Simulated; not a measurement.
## Strain and the gap of GaSe (R3m)

GaSe (R3m) from a database structure, relaxed with r2SCAN+rVV10 in a plane-wave code. The symmetry is R3m (No. 160, trigonal); a = 3.756 Å, c = 24.089 Å in the conventional setting, 24.52 Å³ an atom. Around Ga lie 1 Ga at 2.43 Å and 3 Se at 2.46 Å; around Se lie 3 Ga at 2.46 Å.

The axes x, y and z are those of this cell:
```
CELL_PARAMETERS angstrom
1.87796 1.08424 8.02978
-1.87796 1.08424 8.02978
0.00000 -2.16848 8.02978
ATOMIC_POSITIONS crystal
Ga 0.94935 0.94935 0.94935
Ga 0.05030 0.05030 0.05030
Se 0.23468 0.23468 0.23468
Se 0.43167 0.43167 0.43167
```

Unstrained: The PBE gap is direct at T: 0.955 eV. With r2SCAN the gap is 1.455 eV and direct, at T. With HSE06 the gap is 1.841 eV and direct, at T. Meshes: PBE 8×8×8, r2SCAN 8×8×8, HSE06 6×6×6. Strains are changes of length per length. After each strain the atoms were relaxed again with r2SCAN+rVV10 within the symmetry that the strain leaves, so tilts or polar shifts that break it weren't tested; points keep the names that they have in the unstrained zone. The values are computed, spin-unpolarised, and not measurements.

Changes of the least gap in eV (an overlap counts as a negative gap):

| strain | volume change (%) | space group | PBE | r2SCAN | HSE06 |
| --- | --- | --- | --- | --- | --- |
| isotropic +5.13 % on every length | +16.2 | R3m | -0.563 | -0.664 | -0.683 |
| uniaxial -1.64 % along x | -1.6 | Cm | +0.166 | +0.065 | +0.064 |
| biaxial -4.53 % in x and y, z held | -8.9 | R3m | +0.443 | +0.287 | +0.283 |

Isotropic +5.13 % on every length. HSE06: the gap goes from 1.841 to 1.158 eV (-0.683 eV); least and direct gap lie within 0.04 eV, so its kind isn't settled. Stress change with PBE, compression positive: xx -5.39, yy -5.39, zz -1.76 GPa.

Uniaxial -1.64 % along x, other directions held. HSE06: the gap goes from 1.841 to 1.905 eV (+0.064 eV); it turns from direct (T) to indirect (T → L [(0, -1/2, 0)]). Stress change with PBE, compression positive: xx +1.74, yy +0.50, zz +0.28, yz +0.04 GPa.

Biaxial -4.53 % in x and y, z held. HSE06: the gap goes from 1.841 to 2.124 eV (+0.283 eV); it turns from direct (T) to indirect (T → L). Stress change with PBE, compression positive: xx +7.25, yy +7.25, zz +1.84 GPa.

Spin-orbit coupling is left out.

Wall time of the runs with 4 atoms in the input: PBE single point (4 runs), 6.2 to 15 s each; r2SCAN single point (4 runs), 14 to 29 s each; HSE06 single point (4 runs), 4.9 to 7 min each. They ran on 4 threads of Arm Neoverse V1. Launch command: `dft run input.yaml --threads 4 --pin off --max-ram 4608MiB --backend cpu --events-out ev --progress --plain --runs-dir out`. This isn't a like-for-like benchmark. The hosts were shared with other jobs. The program was a development build.
